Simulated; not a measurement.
## Convergence of SnSb

```
CELL_PARAMETERS angstrom
2.15341 1.24327 3.57375
-2.15341 1.24327 3.57375
0.00000 -2.48655 3.57375
ATOMIC_POSITIONS crystal
Sn 0.00000 0.00000 0.00000
Sb 0.50000 0.50000 0.50000
```

Atoms are numbered in the order listed.

Conventional cell: a = 4.307 Å, b = 4.307 Å, c = 10.721 Å, α = 90.00°, β = 90.00°, γ = 120.00°. Sn (atom 1) is surrounded by 6 Sb at 3.06 Å. Sb (atom 2) is surrounded by 6 Sn at 3.06 Å.

The cell is COD entry 9013158, as deposited and not checked against the literature; nothing was relaxed. It is an old determination, and later ones may differ.

No spin–orbit coupling, which matters for the heavy atoms here.

Method: DFT, PBE, all-electron LAPW, scalar-relativistic.

Settings: a Γ-centred 12×12×12 k mesh, Fermi–Dirac smearing of 0.05 eV, basis error target 0.5 meV/atom, no spin polarisation. One setting is then changed at a time.

| filling | energy at zero smearing less the base's (meV/atom) | P (GPa) | cutoff chosen (eV) |
| --- | --- | --- | --- |
| Fermi–Dirac 0.05 eV (base) | 0.0 | 1.76 | 219 |
| tetrahedron | ? | – | 219 |
| Gaussian 0.2 eV | -0.1 | 1.79 | 219 |
| Gaussian 0.05 eV | 0.2 | 1.73 | 219 |
| Fermi–Dirac 0.28 eV | 0.2 | ? | 219 |
| Methfessel–Paxton 0.2 eV | -0.1 | 1.74 | 219 |

(1) What belongs in the row "Fermi–Dirac 0.28 eV", column "P (GPa)"?

(2) What belongs in the row "tetrahedron", column "energy at zero smearing less the base's (meV/atom)"?

Results:

(1) 2.26.

(2) 0.6.

Run times: 6 timed runs behind this (inputs of 2 atoms) took 56 to 71 s of wall time each (median 61 s), on one thread of Intel Xeon Platinum 8175M (Skylake/Cascade Lake), where recorded. Some hosts were shared, and the program was a development build.
